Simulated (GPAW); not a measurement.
TiRh3 in GPAW: the effect of strain uniaxial z

Crystal: TiRh3.

```
CELL_PARAMETERS angstrom
3.82200 0.00000 0.00000
0.00000 3.82200 0.00000
0.00000 0.00000 3.66912
ATOMIC_POSITIONS crystal
Rh 0.50000 0.50000 0.00000
Rh 0.50000 0.00000 0.50000
Rh 0.00000 0.50000 0.50000
Ti 0.00000 0.00000 0.00000
```

Alike in all runs:

* Program: GPAW 26.7.0
* Task: single point
* Functional: PBEsol
* Potentials or basis: PAW data sets generated in the run's folder for this functional
* Cutoff: 600 eV
* Basis: pw
* k mesh: 7 × 7 × 7
* Occupations: fermi-dirac, width 0.05 eV
* Spin: no spin polarisation
* Maxiter: 150

```csv
strain uniaxial z,pressure (GPa)
-0.04,8.4
-0.02,2.5
-0.01,?
0,-2.8
0.01,-5.1
0.02,-7.3
0.04,-11.2
```

Problem. What does the run with strain uniaxial z -0.01 give?

Solution. Pressure -0.2 GPa.

Worked out: A parabola through the other rows of the pressure, of slope -262 GPa per unit of strain uniaxial z there, gives -0.2 GPa, against the run's -0.2.

Caveats: the density grid can change from cell to cell, which puts small steps into energies and stress.

Timing: 7 timed runs behind this (PBEsol single point; inputs of 4 atoms) needed 88 s to 3 min of wall time each (median 2.9 min), on one thread of Arm Neoverse N1. The hosts were shared with other jobs.
